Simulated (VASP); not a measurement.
Write the native input for VASP 6.6.1 that does the following.

```yaml
Task: density of states
Functional: SCAN
Dispersion: MBD-FI
Potentials_or_basis: VASP PAW PBE potentials, release 64 (Ba_sv, O)
Cutoff: 520 eV
k_mesh: 8 × 8 × 8
Occupations: tetrahedron
Spin: no spin polarisation
Further_INCAR_settings: ALGO = Normal; EDIFF = 1e-07; NBANDS = 15
```

The structure of BaO lies in POSCAR:

```
BaO
3.8891
    0.000000000000      0.707104471472      0.707104471472
    0.707104471472      0.000000000000      0.707104471472
    0.707104471472      0.707104471472      0.000000000000
Ba O
1 1
Direct
    0.0000000000      0.0000000000      0.0000000000
    0.5000000000      0.5000000000      0.5000000000
```

One way to write it, as run:

INCAR

```
PREC = Accurate
ENCUT = 520
EDIFF = 1E-7
ISMEAR = -5
SIGMA = 0.05
LREAL = False
LASPH = True
NELM = 80
ALGO = Normal
ISIF = 2
LWAVE = False
LCHARG = False
METAGGA = SCAN
LMIXTAU = True
IVDW = 263
LORBIT = 11
NBANDS = 15
NEDOS = 1001
```

KPOINTS

```
regular mesh
0
Gamma
  8 8 8
```

Potentials or basis: VASP PAW PBE potentials, release 64 (Ba_sv, O).

Command:

```sh
$ cat potpaw_PBE.64/Ba_sv/POTCAR potpaw_PBE.64/O/POTCAR > POTCAR
$ mpirun -np 1 vasp_std > vasp.out
```

Results of the run:

```
Pressure                                              : 0.0 GPa
Band gap on the k mesh                                : 2.21 eV, direct
Valence electrons inside the program's atomic spheres : Ba 7.97; O 4.99
Hirshfeld charges                                     : Ba +0.47; O -0.47 e
Dispersion energy per atom                            : -0.319 eV
```

Caveat: the PAW data sets were made with another functional, which shifts forces and pressure a little; spin-orbit coupling is left out, which moves the levels of the heavy elements.

Wall time 2.1 min on 1 thread of Intel(R) Xeon(R) Platinum 8559C (Emerald Rapids), with other jobs on the host, peak memory 0.18 GiB.
